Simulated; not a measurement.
Crystal: SiOs.

```
CELL_PARAMETERS angstrom
2.93779 0.00000 0.00000
0.00000 2.93779 0.00000
0.00000 0.00000 2.93779
ATOMIC_POSITIONS crystal
Os 0.00000 0.00000 0.00000
Si 0.50000 0.50000 0.50000
```

The cell comes from a database or a generator and needn't be the stable form of this composition.

| Quantity | Value |
| --- | --- |
| Program | unnamed code |
| Task | relaxation of cell and atoms |
| Functional | LDA |
| Potentials or basis | built-in PAW |
| Cutoff | 420 eV (not typed: the program's choice for these potentials) |
| k mesh | 9 × 9 × 9 |
| Occupations | fermi-dirac, width 0.05 eV |
| Spin | no spin polarisation |

At the start: volume 12.68 Å³/atom.

How do energy, volume and symmetry change on relaxing?

It ends after 5 steps and the volume is 12.44 Å³/atom (-1.8 %); space group Pm-3m (No. 221, to 0.05 Å).

Step by step:
| step | energy change (eV) | largest force (eV/Å) | volume (Å³) |
| --- | --- | --- | --- |
| 1 | 0.0000 | 0.0000 | 25.35 |
| 2 | -0.0070 | 0.0000 | 24.68 |
| 3 | -0.0087 | 0.0000 | 24.89 |
| 4 | -0.0087 | 0.0000 | 24.89 |
| 5 | -0.0085 | 0.0000 | 24.89 |

Final structure:
```
Os Si
1.0
     2.91962    0.00000    0.00000
     0.00000    2.91962    0.00000
     0.00000    0.00000    2.91962
Os Si
1 1
Cartesian
  0.0000 0.0000 0.0000
  1.4598 1.4598 1.4598
```

Caveat: the plane-wave basis is chosen anew once the cell has moved, so the energies of steps on either side of that aren't comparable; the PAW data sets come from PBE, with cores solved anew for the run's functional, which leaves a small shift of forces and pressure.

Cost: the LDA cell relaxation behind this (2 atoms in its input) took 2.2 s of wall time on 2 threads of Arm Neoverse V2, with a peak memory of 0.28 GiB. The command was `dft run input.yaml --threads 2 --pin off --max-ram 5632MiB --backend cpu --events-out ev --progress --plain --runs-dir out`. The host was shared with other jobs. The program was a development build.
